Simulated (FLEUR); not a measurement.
# SiC (Moissanite 3C) under changes of volume

One of the cells (10.346 Å³/atom); the others are scaled copies at fixed shape and fractional positions:

```
Si C
1.0
     0.00000    2.17900    2.17900
     2.17900    0.00000    2.17900
     2.17900    2.17900    0.00000
Si C
1 1
Direct
  0.00000 0.00000 0.00000
  0.75000 0.75000 0.75000
```

```yaml
Program: FLEUR MaX-R8.1 (later development tree)
Functional: Wu-Cohen GGA
Potentials_or_basis: all-electron
Basis: FLAPW
Kmax: 5.7 1/bohr
k_mesh: 10 × 10 × 10
Occupations: fermi-dirac, width 0.05 eV
Spin: no spin polarisation
```

```tsv
volume (Å³/atom)	energy over the lowest point (meV/atom)	gap on the mesh (eV)
9.725	27.26	1.23
9.932	11.47	1.25
10.346	0.00	1.28
10.760	11.37	1.31
10.967	?	?
```

Problem. What does the run at 10.967 Å³/atom give?

Solution. Energy over the lowest point 24.31 meV/atom; gap on the mesh 1.33 eV.

Worked out: A Birch-Murnaghan fit of order 2 (a polynomial in V^(-2/3)) to the other rows has its minimum at 10.33 Å³/atom with B0 = V·E''(V) = 221 GPa. It gives 24.27 meV/atom at 10.967 Å³/atom, against the run's 24.31. A straight line through the other rows of the gap, of slope 0.78 eV per unit of ln V, extrapolates to 1.33 eV, against the run's 1.33.

Energies are extrapolated to zero smearing.

A mesh can miss the band edges.

Cost: 5 timed runs behind this (inputs of 2 atoms) needed 53 to 67 s of wall time each (median 58 s), on one thread of Intel Xeon Platinum 8488C (Sapphire Rapids). Launch command: `inpgen -f crystal.txt -profile fastHighL; fleur_MPI`. The hosts were shared, so the times are rough.
